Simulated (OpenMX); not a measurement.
AlP:

```
CELL_PARAMETERS angstrom
0.00000 2.72550 2.72550
2.72550 0.00000 2.72550
2.72550 2.72550 0.00000
ATOMIC_POSITIONS crystal
P 0.75000 0.75000 0.75000
Al 0.00000 0.00000 0.00000
```

Base run:

```yaml
Program: OpenMX 3.8.5
Functional: PBE
Potentials_or_basis: OpenMX 2013 PBE set, P7.0-s2p2d1, Al7.0-s2p1d1, grid cutoff 300 Ry
k_mesh: 9 × 9 × 9
Occupations: fermi-dirac, width 0.05 eV
Spin: no spin polarisation
```

Its results: band gap on the k mesh 1.78 eV, indirect (least direct gap 3.48 eV); pressure 4.5 GPa.

Question: The run is repeated on the same cell with these changes: potentials or basis from OpenMX 2013 PBE set, P7.0-s2p2d1, Al7.0-s2p1d1, grid cutoff 300 Ry to OpenMX 2013 PBE set, P7.0-s3p2d2f1, Al7.0-s3p2d2, grid cutoff 300 Ry. What comes out?

Answer: Band gap on the k mesh 1.70 eV, indirect (least direct gap 3.46 eV); pressure 2.9 GPa.

Caveats: the basis of atomic orbitals isn't converged, which shifts pressures, moduli and gaps.

A k mesh can miss the band edges.

Timing: of two timed runs behind this (PBE band structure; inputs of 2 atoms), the shorter took 27 s of wall time and the longer 2.9 min, on one thread of AMD EPYC 7571 or Arm Neoverse V2. Launch command: `openmx AlP.dat -nt 1 > AlP.std`. The hosts were shared with other jobs.
